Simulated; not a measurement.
**Exchange couplings of TlFeSe₂ (I-4m2)**

```
Tl Fe Se
1.0
    -1.88680    1.88680    7.14187
     1.88680   -1.88680    7.14187
     1.88680    1.88680   -7.14187
Tl Fe Se
1 1 2
Direct
  0.00000 0.00000 0.00000
  0.25000 0.75000 0.50000
  0.64791 0.64791 0.00000
  0.35209 0.35209 0.00000
```

Geometry: a structure from the Materials Project; nothing is relaxed.

Settings: LDA, 8×8×8 k mesh, Fermi–Dirac smearing of 0.1 eV. PAW means the program on its default frozen-core files. Site moments are integrated in spheres about the atoms. Start moments (μB): Fe2 2.7.

Site moments (μB): Tl1 0.04, Fe2 2.73, Se3 0.07, Se4 0.07. Cell moment 3.36 μB.

Couplings come from the force theorem (directions of the magnetic atoms constrained, all else relaxed) on a 8×8×8 mesh, with E = −Σ J e_i·e_j over ordered pairs of unit vectors, so positive J favours parallel moments.

```tsv
pair	count	J PAW (meV)	J, frozen-core files (meV)
Fe2–Fe at 3.77 Å	4	-44.92	-44.92
Fe2–Fe at 5.34 Å	4	+2.36	+2.36
Fe2–Fe at 7.55 Å	4	+1.59	+1.59
Fe2–Fe at 7.62 Å	8	-1.18	-1.18
Fe2–Fe at 8.44 Å	8	+0.38	+0.38
Fe2–Fe at 9.31 Å	16	+0.51	+0.51
Fe2–Fe at 10.67 Å	4	+0.22	+0.22
Fe2–Fe at 10.73 Å	8	-0.13	-0.13
Fe2–Fe at 11.32 Å	4	-0.02	-0.02
Fe2–Fe at 11.93 Å	8	+0.24	+0.24
Fe2–Fe at 11.98 Å	16	-0.34	-0.34
Fe2–Fe at 13.12 Å	16	+0.09	+0.09
```

Task: Is the state computed the order that its own couplings prefer?

Result: Not by these couplings: some rotation of the moments lowers the energy, and mean field orders first at q = (0.250, 0.250, 0.250) in reciprocal cell vectors, among the points of this mesh, so no ordering temperature is read from this state.

The couplings come from one mesh, and their convergence in k wasn't tested.

They shouldn't be read as transferable Heisenberg parameters: they are taken about a state that they themselves reject, with itinerant moments.

The PAW files were made with PBE; the program remakes their cores once for the run's functional and then keeps them frozen. The runs typed with the search for lower states off end where their start leads. Spin–orbit coupling is left out although heavy atoms are present. These are results for the start and cell typed. The real compound can order otherwise, in a larger cell, or not at all, since semilocal functionals without spin fluctuations often overstate magnetism; near a collapse of the moment, mesh and smearing move it by tens of per cent.

Time and hardware: of two timed runs behind this (inputs of 4 atoms), the shorter took 3.4 min of wall time and the longer 8.8 min, on 2 threads of Arm Neoverse V1 or Intel Xeon 6975P-C (Granite Rapids). Launch command: `dft run input.yaml --threads 2 --pin off --max-ram 6144MiB --backend cpu --events-out ev --progress --plain --runs-dir out`. The hosts were shared, and the program was a development build.
